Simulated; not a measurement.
# Cu2O (Cuprite) (Pn-3m): further runs

Aim: see how the results for Cu2O (Cuprite) move with the level of theory and the settings. Levels: BLYP, PBEsol, r2SCAN. Tasks: band structure.

Program: an electronic-structure code. These are calculated values, not measurements. Logs are shortened: lines on timing, memory, paths and dates and some standing lists are left out, and cuts for length are marked.

**Experimental background.**

From “Importance of surface oxygen vacancies for ultrafast hot carrier relaxation and transport in Cu2O”, 2021, arxiv:2103.03167, for a bulk crystal of Cu2O: band gap 2.17 eV (direct).

The runs below are set against these values where they give the same quantity.

### 1 The structure

Symmetry: Pn-3m, No. 224, cubic system. Conventional cell: a = 4.260 Å, b = 4.260 Å, c = 4.260 Å, α = 90.00°, β = 90.00°, γ = 90.00°. Cu (site symmetry -3m) has 2 O at 1.84 Å as nearest neighbours. O (site symmetry -43m) is surrounded by 4 Cu at 1.84 Å.

### 2 Band structure, BLYP

The input, input.yaml:

```yaml
crystal:
  lattice:
    - [4.26, 0.0, 0.0]
    - [0.0, 4.26, 0.0]
    - [0.0, 0.0, 4.26]
  atoms:
    - { symbol: Cu, position: [0.75, 0.25, 0.75] }
    - { symbol: Cu, position: [0.75, 0.75, 0.25] }
    - { symbol: Cu, position: [0.25, 0.75, 0.75] }
    - { symbol: Cu, position: [0.25, 0.25, 0.25] }
    - { symbol: O, position: [0.5, 0.5, 0.5] }
    - { symbol: O, position: [0.0, 0.0, 0.0] }
hamiltonian:
  xc: blyp
  pseudopotentials: { kind: paw }
kpoints:
  mp_grid: { grid: [6, 6, 6] }
  band_path:
    path:
      - [[0.0, 0.0, 0.0], [0.0, 0.5, 0.0], [0.5, 0.5, 0.0], [0.0, 0.0, 0.0], [0.5, 0.5, 0.5], [0.0, 0.5, 0.0]]
      - [[0.5, 0.5, 0.0], [0.5, 0.5, 0.5]]
    npoints: 14
scf:
  occupations: { method: fermi_dirac, width: 0.05 }
  n_extra_bands: 15
output:
  forces: true
  stress: true
  eigenvalues: true
  fatbands: false
```

Potentials or basis: built-in PAW.

Run with:

```bash
> dft run input.yaml --threads 2 --pin off --max-ram 5632MiB --backend cpu --events-out ev --progress --plain --runs-dir out
```

The log of the run:

```text
Warning: RAYON_NUM_THREADS=2 ignored (pool sized by the plan → 2); use --threads N
scf.n_extra_bands = 15 over 44 filled bands (N_el = 88.0): the run solves 59 bands
Engine: dft, x86_64-unknown-linux-gnu
Pseudopotentials: kind: paw
Pseudopotential: Cu, paw, valence charge 19, recommended cutoff 420 eV (normal), Cu.paw
Pseudopotential: O, paw, valence charge 6, recommended cutoff 420 eV (normal), O.paw
Functional definition: BLYP
  parameter beta = 0.0042
  parameter a = 0.04918
  parameter b = 0.132
  parameter c = 0.2533
  parameter d = 0.349
  exchange = b88_x(beta = beta)
  correlation = lyp_c(a = a, b = b, c = c, d = d)
Crystal: 6 atoms, lattice volume = 77.309 Å³
Basis set: ecut = 420 eV, 1503 PW (Γ), exchange–correlation on 60×60×60 points (8 copies of the dense FFT grid, shifted against one another)
Bands: 59, of which v1, the nominal top of the filled ones, is band 44 counted from 1 (43 counted from 0)
Symmetry: 48 space group operations
Space group: Pn-3m (ITA 224), of the structure as read, at distance tolerance 4.3e-5 Å
k-points: 20 of 216
Non-local potential: Cu, projectors of the file, l = 0: 3, l = 1: 2, l = 2: 3, l = 3: 1
Non-local potential: O, projectors of the file, l = 0: 2, l = 1: 2, l = 2: 1
PAW form: soft (Blöchl's): semilocal exchange-correlation on the pseudo side does not see the compensation charge
PAW frozen core: Cu, regenerated for the run's functional, and the local potential with it (the file was generated under x = pbe(κ = 0.804, μ = 0.2195149727645171), c = pbe(β = 0.06672455060314922))
PAW frozen core: O, regenerated for the run's functional, and the local potential with it (the file was generated under x = pbe(κ = 0.804, μ = 0.2195149727645171), c = pbe(β = 0.06672455060314922))
PAW one-centre angular grid: Cu, 590 points (default); XC on 64 Gauss nodes
PAW one-centre angular grid: O, 110 points (default); XC on 64 Gauss nodes
Initial density: superposition of atomic densities (neutral atoms: chi_scale 0, normalization atom), corrected by the library's trained network
Initial wavefunctions: pseudopotential atomic-orbital guess
Functional: x = b88, c = lyp
SCF iter   1: F=—  HF=-27673.723391 eV  |F-HF|=—  |Δ(HF+E_count)|=         —  Δρ=1.56e-2  dr2=1.40e-1  ethr=1.77e-3  ⟨swp⟩=5.3  Hψ=4434  notcnv=0  defer=29
preconditioner: auto → Resta (q_TF=auto, 2.788 Å⁻¹)  ε∞=6.7  [insulator: Δε(μ)=0.668 eV  Ē_g=13.193 eV  σ=0.050 eV  W_gap=1.00  n_scr=26 (ndim 8)  ℏωp=31.6 eV  f_vac=0.023  D(μ)=0.00/eV (n_scr^D=0)  ε∞_Penn≈6.7]
SCF iter   2: F=—  HF=-27673.692362 eV  |F-HF|=—  |Δ(HF+E_count)|=   3.10e-2  Δρ=3.65e-3  dr2=5.26e-3  ethr=1.59e-4  ⟨swp⟩=2.0  Hψ=2058  notcnv=0  defer=162
SCF iter   3: F=—  HF=-27673.692330 eV  |F-HF|=—  |Δ(HF+E_count)|=   3.15e-5  Δρ=2.67e-3  dr2=5.98e-3  ethr=5.97e-6  ⟨swp⟩=2.0  Hψ=1837  notcnv=0  defer=162
SCF iter   4: F=—  HF=-27673.692185 eV  |F-HF|=—  |Δ(HF+E_count)|=   1.45e-4  Δρ=2.04e-3  dr2=1.66e-3  ethr=5.97e-6  ⟨swp⟩=2.0  Hψ=1428  notcnv=0  defer=162
SCF iter   5: F=—  HF=-27673.692360 eV  |F-HF|=—  |Δ(HF+E_count)|=   1.75e-4  Δρ=1.20e-3  dr2=5.25e-4  ethr=1.88e-6  ⟨swp⟩=2.0  Hψ=1547  notcnv=0  defer=162
SCF iter   6: F=—  HF=-27673.692475 eV  |F-HF|=—  |Δ(HF+E_count)|=   1.15e-4  Δρ=1.89e-4  dr2=1.74e-5  ethr=5.97e-7  ⟨swp⟩=2.0  Hψ=1527  notcnv=0  defer=162
SCF iter   7: F=—  HF=-27673.692478 eV  |F-HF|=—  |Δ(HF+E_count)|=   2.53e-6  Δρ=3.19e-5  dr2=9.40e-7  ethr=1.98e-8  ⟨swp⟩=2.0  Hψ=1532  notcnv=0  defer=162
SCF iter   8: F=-27673.692478 eV  HF=-27673.692478 eV  |F-HF|=1.76e-8  |Δ(HF+E_count)|=   8.80e-7  Δρ=8.52e-6  dr2=4.35e-8  ethr=1.14e-10  ⟨swp⟩=8.2  Hψ=6084  notcnv=0
SCF 1 converged in 8 iterations: F = -27673.692478 eV  dr2 = 4.35e-8
NSCF: frozen V_eff on 86 k-points
SCF converged after 8 iterations
Free energy (F): -27673.692478 eV
Harris-Foulkes:  -27673.692478 eV  (|F-HF|=1.76e-8)
Internal energy: -27673.692450 eV  (E = F + TS)
E sigma→0 (E₀):  -27673.692464 eV
Entropy (-TS):   -0.000028 eV (-0.005 meV/atom)
Fermi energy:    11.680072 eV
--- Per-component energies (eV) ---
  E_band       = -1797.103388
  E_kinetic    = 1549.167806
  E_local      = -19732.599807  (includes V_loc(G=0)·N_el)
  E_nonlocal   = 1653.750715
  E_hartree    = 8630.682951
  E_xc         = -494.138418
  E_vxc        = -633.161185  (∫ρ·V_xc dr)
  E_paw        = -7030.309943  (= ΣΔE_a)
  E_vpaw       = -1895.660717  (= ΣTr[D̂ρ^β])
  E_aug_tail   = 0.006008  (compensation charges beyond the density's cutoff)
  E_ewald      = -12250.259150
  E_core_change = 0.007386  (= ΣΔE_core)
  E_smearing   = -0.000028  (= −TS)
  E_closure    = -0.000000  (closes the sum)
  Σ components = -27673.692478   (vs F -27673.692478, Δ=0.00e0)
--- Forces (eV/Å), atoms counted from 1 ---
  atom   1  Cu     0.00000000    -0.00000000     0.00000000
  atom   2  Cu     0.00000000    -0.00000000    -0.00000000
  atom   3  Cu     0.00000000    -0.00000000    -0.00000000
  atom   4  Cu     0.00000000    -0.00000000     0.00000000
  atom   5  O      0.00000000    -0.00000000     0.00000000
  atom   6  O      0.00000000     0.00000000    -0.00000000
  max |Σ_I F_I| component: 1.16e-18 eV/Å
--- Stress (GPa, compression-positive) ---
        8.523707       0.000000       0.000000
        0.000000       8.523707       0.000000
        0.000000       0.000000       8.523707
  P = ⅓ Tr σ = 8.5237 GPa (85.237 kbar)
--- Band table (eV; the first three rows and the last of 20) ---
  k-point 0: bands = ["-100.5534", "-100.5520", "-100.5520", "-100.5520", "-58.1988", "-58.1845", "-58.1845", "-58.1845", "-57.9698", "-57.9698", "-57.9621", "-57.9621", "-57.9621", "-57.9586", "-57.9586", "-57.9586", "-8.7650", "-8.0159", "4.0995", "4.0995", "4.0995", "6.5183", "6.5286", "6.5286", "6.5286", "8.2991", "8.2991", "8.4376", "8.4376", "8.4376", "9.2838", "9.2838", "9.4061", "9.4061", "9.4061", "9.5378", "9.5378", "9.5378", "9.7421", "9.7421", "9.7421", "11.3006", "11.3006", "11.3006", "11.9630", "12.7310", "12.7310", "19.2552", "19.2552", "19.2552", "20.6216", "20.6216", "20.6216", "22.0969", "24.2670", "24.2670", "24.2670", "24.3990", "24.3990"]
  k-point 1: bands = ["-100.5534", "-100.5521", "-100.5519", "-100.5519", "-58.1978", "-58.1854", "-58.1845", "-58.1845", "-57.9692", "-57.9690", "-57.9626", "-57.9619", "-57.9619", "-57.9594", "-57.9588", "-57.9588", "-8.7142", "-8.0652", "4.1716", "4.2009", "4.2009", "5.9581", "6.2716", "6.2716", "6.9511", "8.3487", "8.4410", "8.4557", "8.6234", "8.6234", "9.2732", "9.3034", "9.3494", "9.4421", "9.4421", "9.4528", "9.5992", "9.5992", "9.6103", "9.7175", "9.7175", "10.4845", "11.2327", "11.2327", "12.2034", "13.1556", "13.5875", "18.8462", "19.1062", "19.1062", "19.3818", "20.1274", "20.1274", "23.0097", "24.1466", "24.4805", "24.9074", "24.9074", "25.9873"]
  k-point 2: bands = ["-100.5531", "-100.5523", "-100.5520", "-100.5520", "-58.1952", "-58.1880", "-58.1845", "-58.1845", "-57.9678", "-57.9670", "-57.9640", "-57.9615", "-57.9615", "-57.9614", "-57.9592", "-57.9592", "-8.5759", "-8.2008", "4.3948", "4.4722", "4.4722", "5.3275", "5.7652", "5.7652", "7.4001", "8.3605", "8.5005", "8.7248", "8.9323", "8.9323", "9.1097", "9.1757", "9.2501", "9.3575", "9.3915", "9.3915", "9.5127", "9.5967", "9.6441", "9.6441", "9.8997", "9.8997", "11.0517", "11.0517", "12.8548", "14.1682", "14.2203", "17.4557", "18.8008", "18.8008", "19.0853", "19.4685", "19.4685", "22.8048", "24.2200", "25.5091", "25.7692", "25.7692", "25.8756"]
  k-point 19: bands = ["-100.5525", "-100.5523", "-100.5523", "-100.5523", "-58.1993", "-58.1844", "-58.1844", "-58.1844", "-57.9690", "-57.9690", "-57.9690", "-57.9590", "-57.9590", "-57.9588", "-57.9588", "-57.9588", "-8.5899", "-8.0911", "4.1899", "4.1899", "4.1899", "5.6944", "5.6944", "5.6944", "8.0955", "8.0955", "8.0955", "8.7849", "8.7849", "9.0098", "9.0098", "9.0098", "9.3649", "9.3649", "9.3649", "9.5494", "9.5494", "9.5494", "9.6889", "9.6889", "10.3517", "10.7268", "10.7268", "10.7268", "13.9301", "13.9301", "13.9301", "16.2516", "16.2516", "16.2516", "18.7625", "18.8963", "25.1590", "25.1590", "26.1113", "26.1113", "26.1113", "27.9794", "27.9794"]
```

Run time: 12 s. Hardware: 2 threads of Intel Xeon at 2.50GHz (Skylake/Cascade Lake), shared host; peak memory 0.47 GiB.

Results:

* Free energy: -27673.6925 eV
* Pressure: 8.5 GPa
* Band gap on the k mesh: 0.66 eV, direct
* Band gap along the path: 0.66 eV, direct

Levels at the corners of the path, in eV from the valence-band top:
```csv
point,band 42,band 43,band 44,band 45,band 46,band 47
Γ,0.00,0.00,0.00,0.66,1.43,1.43
X,-1.19,-0.39,-0.39,2.38,2.38,4.39
M,-1.21,-0.65,-0.65,2.08,2.08,3.97
Γ,0.00,0.00,0.00,0.66,1.43,1.43
R,-0.57,-0.57,-0.57,2.63,2.63,2.63
X,-1.19,-0.39,-0.39,2.38,2.38,4.39
M,-1.21,-0.65,-0.65,2.08,2.08,3.97
R,-0.57,-0.57,-0.57,2.63,2.63,2.63
```

Caveat: the pressure holds a Pulay correction of +0.5 GPa for the finite cutoff; the PAW data sets come from PBE, with cores solved anew for the run's functional, which leaves a small shift of forces and pressure.

### 3 Band structure, PBEsol

input.yaml: that of step 2 with these lines changed.

```diff
@@ -13,3 +13,3 @@
 hamiltonian:
-  xc: blyp
+  xc: pbesol
   pseudopotentials: { kind: paw }
```

Potentials or basis: built-in PAW.

Run with:

```bash
> dft run input.yaml --threads 2 --pin off --max-ram 5632MiB --backend cpu --events-out ev --progress --plain --runs-dir out
```

The log of the run:

```text
Warning: RAYON_NUM_THREADS=2 ignored (pool sized by the plan → 2); use --threads N
scf.n_extra_bands = 15 over 44 filled bands (N_el = 88.0): the run solves 59 bands
[... 4 set-up lines as earlier in the session ...]
Functional definition: PBEsol
  exchange = pbesol_x
  correlation = pbesol_c
Crystal: 6 atoms, lattice volume = 77.309 Å³
Basis set: ecut = 420 eV, 1503 PW (Γ), exchange–correlation on 60×60×60 points (8 copies of the dense FFT grid, shifted against one another)
Bands: 59, of which v1, the nominal top of the filled ones, is band 44 counted from 1 (43 counted from 0)
[... 2 set-up lines as earlier in the session ...]
k-points: 20 of 216
[... 4 set-up lines as earlier in the session ...]
[... 20 lines left out ...]
Harris-Foulkes:  -27473.922963 eV  (|F-HF|=1.42e-9)
Internal energy: -27473.922849 eV  (E = F + TS)
E sigma→0 (E₀):  -27473.922906 eV
Entropy (-TS):   -0.000114 eV (-0.019 meV/atom)
Fermi energy:    11.124934 eV
--- Per-component energies (eV) ---
  E_band       = -1839.511155
  E_kinetic    = 1543.122302
  E_local      = -19733.113385  (includes V_loc(G=0)·N_el)
  E_nonlocal   = 1684.261060
  E_hartree    = 8599.084979
  E_xc         = -493.695146
  E_vxc        = -637.857607  (∫ρ·V_xc dr)
  E_paw        = -6824.224838  (= ΣΔE_a)
  E_vpaw       = -1894.111129  (= ΣTr[D̂ρ^β])
  E_aug_tail   = 0.005945  (compensation charges beyond the density's cutoff)
  E_ewald      = -12250.259150
  E_core_change = 0.895385  (= ΣΔE_core)
  E_smearing   = -0.000114  (= −TS)
  E_closure    = 0.000000  (closes the sum)
  Σ components = -27473.922963   (vs F -27473.922963, Δ=0.00e0)
--- Forces (eV/Å), atoms counted from 1 ---
  atom   1  Cu     0.00000000    -0.00000000     0.00000000
  atom   2  Cu     0.00000000    -0.00000000    -0.00000000
  atom   3  Cu     0.00000000    -0.00000000    -0.00000000
  atom   4  Cu     0.00000000    -0.00000000     0.00000000
  atom   5  O     -0.00000000    -0.00000000    -0.00000000
  atom   6  O     -0.00000000    -0.00000000    -0.00000000
  max |Σ_I F_I| component: 6.94e-18 eV/Å
--- Stress (GPa, compression-positive) ---
       -3.249368       0.000000       0.000000
        0.000000      -3.249368       0.000000
        0.000000       0.000000      -3.249368
  P = ⅓ Tr σ = -3.2494 GPa (-32.494 kbar)
--- Band table (eV; the first three rows and the last of 20) ---
  k-point 0: bands = ["-100.9252", "-100.9238", "-100.9238", "-100.9238", "-58.6406", "-58.6261", "-58.6261", "-58.6261", "-58.3949", "-58.3949", "-58.3872", "-58.3872", "-58.3872", "-58.3837", "-58.3837", "-58.3837", "-9.3141", "-8.5445", "3.4820", "3.4820", "3.4820", "5.8896", "5.9486", "5.9486", "5.9486", "7.7959", "7.7959", "7.9130", "7.9130", "7.9130", "8.8203", "8.8203", "8.9277", "8.9277", "8.9277", "9.0764", "9.0764", "9.0764", "9.2791", "9.2791", "9.2791", "10.8279", "10.8279", "10.8279", "11.3261", "11.9741", "11.9741", "18.6934", "18.6934", "18.6934", "20.0566", "20.0566", "20.0566", "21.2522", "23.3717", "23.3717", "23.3717", "23.4524", "23.4524"]
  k-point 1: bands = ["-100.9251", "-100.9238", "-100.9237", "-100.9237", "-58.6397", "-58.6271", "-58.6261", "-58.6261", "-58.3944", "-58.3942", "-58.3877", "-58.3870", "-58.3870", "-58.3845", "-58.3839", "-58.3839", "-9.2619", "-8.5951", "3.5521", "3.5855", "3.5855", "5.3416", "5.6862", "5.6862", "6.3577", "7.8449", "7.9132", "7.9565", "8.1102", "8.1102", "8.8066", "8.8400", "8.8674", "8.9652", "8.9652", "8.9793", "9.1316", "9.1316", "9.1419", "9.2546", "9.2546", "9.9458", "10.7586", "10.7586", "11.5668", "12.4173", "12.9152", "18.2152", "18.5621", "18.5621", "18.7359", "19.4638", "19.4638", "22.2704", "23.2564", "23.5383", "24.1440", "24.1440", "25.1226"]
  k-point 2: bands = ["-100.9249", "-100.9241", "-100.9238", "-100.9238", "-58.6370", "-58.6297", "-58.6261", "-58.6261", "-58.3930", "-58.3921", "-58.3891", "-58.3866", "-58.3866", "-58.3865", "-58.3843", "-58.3843", "-9.1198", "-8.7343", "3.7712", "3.8632", "3.8632", "4.7037", "5.1688", "5.1688", "6.8122", "7.8103", "7.9953", "8.2345", "8.4402", "8.4402", "8.6122", "8.6846", "8.7738", "8.8943", "8.9176", "8.9176", "9.0494", "9.0782", "9.1786", "9.1786", "9.4251", "9.4251", "10.5722", "10.5722", "12.2212", "13.5042", "13.5326", "16.7699", "18.3014", "18.3014", "18.4017", "18.6919", "18.6919", "22.0553", "23.5650", "24.5000", "25.1734", "25.1734", "25.2467"]
  k-point 19: bands = ["-100.9242", "-100.9240", "-100.9240", "-100.9240", "-58.6412", "-58.6260", "-58.6260", "-58.6260", "-58.3942", "-58.3942", "-58.3942", "-58.3841", "-58.3841", "-58.3839", "-58.3839", "-58.3839", "-9.1281", "-8.6251", "3.5807", "3.5807", "3.5807", "5.0488", "5.0488", "5.0488", "7.5724", "7.5724", "7.5724", "8.2985", "8.2985", "8.5417", "8.5417", "8.5417", "8.8798", "8.8798", "8.8798", "9.0887", "9.0887", "9.0887", "9.2248", "9.2248", "9.8201", "10.2609", "10.2609", "10.2609", "13.1956", "13.1956", "13.1956", "15.6679", "15.6679", "15.6679", "17.7672", "18.4532", "24.6135", "24.6135", "25.7512", "25.7512", "25.7512", "26.9214", "26.9214"]
```

Run time: 15 s. Hardware: 2 threads of Intel Xeon at 2.50GHz (Skylake/Cascade Lake), shared host; peak memory 0.47 GiB.

What came out:

| Quantity | Value |
| --- | --- |
| Free energy | -27473.9230 eV |
| Pressure | -3.2 GPa |
| Band gap on the k mesh | 0.50 eV, direct |
| Band gap along the path | 0.50 eV, direct |

Levels at the corners of the path, in eV from the valence-band top:
| point | band 42 | band 43 | band 44 | band 45 | band 46 | band 47 |
| --- | --- | --- | --- | --- | --- | --- |
| Γ | 0.00 | 0.00 | 0.00 | 0.50 | 1.15 | 1.15 |
| X | -1.19 | -0.40 | -0.40 | 2.22 | 2.22 | 4.16 |
| M | -1.21 | -0.66 | -0.66 | 1.85 | 1.85 | 3.80 |
| Γ | 0.00 | 0.00 | 0.00 | 0.50 | 1.15 | 1.15 |
| R | -0.57 | -0.57 | -0.57 | 2.37 | 2.37 | 2.37 |
| X | -1.19 | -0.40 | -0.40 | 2.22 | 2.22 | 4.16 |
| M | -1.21 | -0.66 | -0.66 | 1.85 | 1.85 | 3.80 |
| R | -0.57 | -0.57 | -0.57 | 2.37 | 2.37 | 2.37 |

Caveat: the pressure holds a Pulay correction of +0.4 GPa for the finite cutoff; the PAW data sets come from PBE, with cores solved anew for the run's functional, which leaves a small shift of forces and pressure.

### 4 Band structure, r2SCAN

input.yaml: that of step 3 with these lines changed.

```diff
@@ -13,3 +13,3 @@
 hamiltonian:
-  xc: pbesol
+  xc: r2scan
   pseudopotentials: { kind: paw }
```

Run with:

```bash
> dft run input.yaml --threads 2 --pin off --max-ram 5632MiB --backend cpu --events-out ev --progress --plain --runs-dir out
```

Wall time 24 s (2 threads of Intel Xeon at 2.50GHz (Skylake/Cascade Lake), shared host); peak memory 0.6 GiB.

Results (log left out):

```yaml
Free_energy: -27659.8379 eV
Pressure: -1.2 GPa
Band_gap_on_the_k_mesh: 0.77 eV, direct
Band_gap_along_the_path: 0.77 eV, direct
```

Levels at the corners of the path, in eV from the valence-band top:
```tsv
point	band 42	band 43	band 44	band 45	band 46	band 47
Γ	0.00	0.00	0.00	0.77	1.48	1.48
X	-1.29	-0.37	-0.37	2.51	2.51	4.51
M	-1.30	-0.65	-0.65	2.19	2.19	4.14
Γ	0.00	0.00	0.00	0.77	1.48	1.48
R	-0.60	-0.60	-0.60	2.71	2.71	2.71
X	-1.29	-0.37	-0.37	2.51	2.51	4.51
M	-1.30	-0.65	-0.65	2.19	2.19	4.14
R	-0.60	-0.60	-0.60	2.71	2.71	2.71
```

Caveat: the PAW data sets come from PBE, with cores solved anew for the run's functional, which leaves a small shift of forces and pressure.

### 5 The runs side by side

| level | cutoff (eV) | gap on the mesh (eV) | pressure (GPa) |
| --- | --- | --- | --- |
| BLYP | 420 | 0.66 | 8.5 |
| PBEsol | 420 | 0.50 | -3.2 |
| r2SCAN | 500 | 0.77 | -1.2 |

Alike in all rows: task band structure; potentials or basis built-in PAW; no spin polarisation; cell as given; k mesh 6 × 6 × 6; smearing fermi-dirac 0.05 eV.

On the cell as given the gap runs from 0.50 eV (PBEsol) to 0.77 eV (r2SCAN). The pressure there spans -3.2 GPa (PBEsol) to 8.5 GPa (BLYP); a positive pressure means that this level wants a larger cell, a negative one a smaller.

Caveats: the PAW data sets come from PBE, with cores solved anew for the run's functional, which leaves a small shift of forces and pressure.

Absolute energies hang on the potentials; compare differences alone.

### 6 How close it comes

Step 2. Measured gap of Cu2O: 2.17 eV (direct; quoted in “Importance of surface oxygen vacancies for ultrafast hot carrier relaxation and transport in Cu2O”, 2021, arxiv:2103.03167). This calculation gives 0.66 eV (-1.51 eV). So large a miss can be the level of theory's own, or it may mean another phase, state or a wrong row. The value is that of BLYP, without temperature or zero-point motion. Semilocal functionals fall short of measured gaps as a rule.

Step 3. Measured gap of Cu2O: 2.17 eV (direct; quoted in “Importance of surface oxygen vacancies for ultrafast hot carrier relaxation and transport in Cu2O”, 2021, arxiv:2103.03167). This calculation gives 0.50 eV (-1.67 eV). So large a miss can be the level of theory's own, or it may mean another phase, state or a wrong row. The value is that of PBEsol, without temperature or zero-point motion. Semilocal functionals fall short of measured gaps as a rule.

Step 4. Measured gap of Cu2O: 2.17 eV (direct; quoted in “Importance of surface oxygen vacancies for ultrafast hot carrier relaxation and transport in Cu2O”, 2021, arxiv:2103.03167). This calculation gives 0.77 eV (-1.40 eV). So large a miss can be the level of theory's own, or it may mean another phase, state or a wrong row. The value is that of r2SCAN, without temperature or zero-point motion.
